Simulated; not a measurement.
Input for the program (plane-wave DFT, PAW):

```yaml
crystal:
  lattice:
    - [2.0909390899, 1.2178605292, 3.7616808843]
    - [-2.0971484841, 1.1880718461, 3.7747234969]
    - [-0.0289024534, -2.374938584, 3.7582317064]
  atoms:
    - { symbol: Sb, position: [0.5138256147, 0.5241796139, 0.4558131656] }
    - { symbol: As, position: [-0.0138256147, -0.0241796139, 0.0441868344] }
basis:
  ecutwfc: 420
kpoints:
  mp_grid: { grid: [12, 12, 12] }
hamiltonian:
  xc: pbe
scf:
  occupations: { method: gaussian, width: 0.1 }
output:
  forces: true
  stress: true
  eigenvalues: true
```

Run as
```bash
dft run input.yaml --threads 1 --pin off --max-ram 1331MiB --backend cpu --events-out ev --progress --plain --runs-dir out
```

Computed with an electronic-structure code, DFT PBE, scalar-relativistic, plane waves, PAW.

From the run's log, abridged:

```
Pseudopotentials: kind: paw
Pseudopotential: Sb, paw, valence charge 15, recommended cutoff 420 eV (normal)
Pseudopotential: As, paw, valence charge 15, recommended cutoff 420 eV (normal)
Functional definition: PBE
Crystal: 2 atoms, lattice volume = 56.411 Å³
Basis set: ecut = 420 eV, 1107 PW (Γ), exchange–correlation on 60×60×60 points (8 copies of the dense FFT grid, shifted against one another)
Bands: 19, of which v1, the nominal top of the filled ones, is band 15 counted from 1 (14 counted from 0)
Symmetry: 1 space group operations
Space group: P1 (ITA 1), of the structure as read, at distance tolerance 3.8e-5 Å
k-points: 868 of 1728 (time reversal used)
Initial density: superposition of atomic densities (neutral atoms: chi_scale 0, normalization atom), corrected by the library's trained network
Initial wavefunctions: pseudopotential atomic-orbital guess
Functional: x = pbe(κ = 0.804, μ = 0.21951497), c = pbe(β = 0.06672455)
SCF iter   1: F=—  HF=-11340.415466 eV  |F-HF|=—  |Δ(HF+E_count)|=         —  Δρ=1.83e-3  dr2=2.37e-3  ethr=1.77e-3  ⟨swp⟩=5.7  Hψ=81198  notcnv=0
SCF iter   2: F=—  HF=-11340.414070 eV  |F-HF|=—  |Δ(HF+E_count)|=   1.40e-3  Δρ=8.97e-4  dr2=4.58e-4  ethr=7.89e-6  ⟨swp⟩=2.4  Hψ=33128  notcnv=0
SCF iter   3: F=—  HF=-11340.414087 eV  |F-HF|=—  |Δ(HF+E_count)|=   1.71e-5  Δρ=2.82e-4  dr2=4.07e-5  ethr=1.53e-6  ⟨swp⟩=3.0  Hψ=29608  notcnv=0
SCF iter   4: F=—  HF=-11340.414084 eV  |F-HF|=—  |Δ(HF+E_count)|=   2.98e-6  Δρ=1.08e-4  dr2=6.78e-6  ethr=1.36e-7  ⟨swp⟩=2.0  Hψ=29521  notcnv=0
SCF iter   5: F=—  HF=-11340.414085 eV  |F-HF|=—  |Δ(HF+E_count)|=   7.28e-7  Δρ=3.86e-5  dr2=1.23e-6  ethr=2.26e-8  ⟨swp⟩=2.0  Hψ=29524  notcnv=0
SCF iter   6: F=—  HF=-11340.414085 eV  |F-HF|=—  |Δ(HF+E_count)|=   1.73e-7  Δρ=1.42e-5  dr2=1.52e-7  ethr=4.10e-9  ⟨swp⟩=2.0  Hψ=26924  notcnv=0
SCF iter   7: F=-11340.414085 eV  HF=-11340.414085 eV  |F-HF|=2.14e-9  |Δ(HF+E_count)|=   5.64e-8  Δρ=4.30e-6  dr2=1.40e-8  ethr=3.33e-10  ⟨swp⟩=4.7  Hψ=62105  notcnv=0
SCF 1 converged in 7 iterations: F = -11340.414085 eV  dr2 = 1.40e-8
SCF converged after 7 iterations
Free energy (F): -11340.414085 eV
Harris-Foulkes:  -11340.414085 eV  (|F-HF|=2.14e-9)
Internal energy: -11340.410574 eV  (E = F + TS)
E sigma→0 (E₀):  -11340.412329 eV
Entropy (-TS):   -0.003512 eV (-1.756 meV/atom)
Fermi energy:    8.631627 eV
--- Per-component energies (eV) ---
  E_band       = -438.142207
  E_kinetic    = 305.917959
  E_local      = -3396.622915  (includes V_loc(G=0)·N_el)
  E_nonlocal   = -309.420654
  E_hartree    = 1697.688124
  E_xc         = -216.070579
  E_vxc        = -173.277716  (∫ρ·V_xc dr)
  E_paw        = -6409.142102  (= ΣΔE_a)
  E_vpaw       = -260.111818  (= ΣTr[D̂ρ^β])
  E_aug_tail   = 0.000006  (compensation charges beyond the density's cutoff)
  E_ewald      = -3012.760412
  E_smearing   = -0.003512  (= −TS)
--- Forces (eV/Å), atoms counted from 1 ---
  atom   1  Sb     0.01628905     0.21719274    -0.16318186
  atom   2  As    -0.01628999    -0.21719584     0.16318452
--- Stress (GPa, compression-positive) ---
       -4.694458      -1.047126       0.547534
       -1.047126      -0.573557      -0.405624
        0.547534      -0.405624      -9.330066
  P = ⅓ Tr σ = -4.8660 GPa (-48.660 kbar)
--- Band table (eV; the first three rows and the last of 868) ---
  k-point 0: bands = ["-26.8804", "-26.8788", "-26.8676", "-26.8523", "-26.8503", "-20.4219", "-20.4180", "-20.4083", "-20.4052", "-20.4035", "-3.9181", "3.0608", "6.3637", "7.5564", "7.8491", "11.3813", "11.6917", "12.4181", "13.8492"]
  k-point 1: bands = ["-26.8804", "-26.8788", "-26.8676", "-26.8522", "-26.8502", "-20.4218", "-20.4181", "-20.4081", "-20.4052", "-20.4033", "-3.8467", "2.8771", "6.4076", "7.5496", "7.8251", "11.1727", "11.4288", "12.0788", "13.9815"]
  k-point 2: bands = ["-26.8804", "-26.8787", "-26.8676", "-26.8521", "-26.8502", "-20.4216", "-20.4184", "-20.4077", "-20.4050", "-20.4028", "-3.6358", "2.3785", "6.5093", "7.5395", "7.7798", "10.6718", "10.8052", "11.3501", "14.3572"]
  k-point 867: bands = ["-26.8802", "-26.8784", "-26.8672", "-26.8522", "-26.8502", "-20.4211", "-20.4167", "-20.4082", "-20.4062", "-20.4023", "-2.1138", "-1.0324", "7.8016", "8.0470", "8.9976", "9.3344", "9.8143", "10.1963", "16.7343"]
```

The run converged.

Run time: the PBE single point behind this (2 atoms in its input) took 42 s (wall time) on one thread (processor not recorded). The program was a development build.
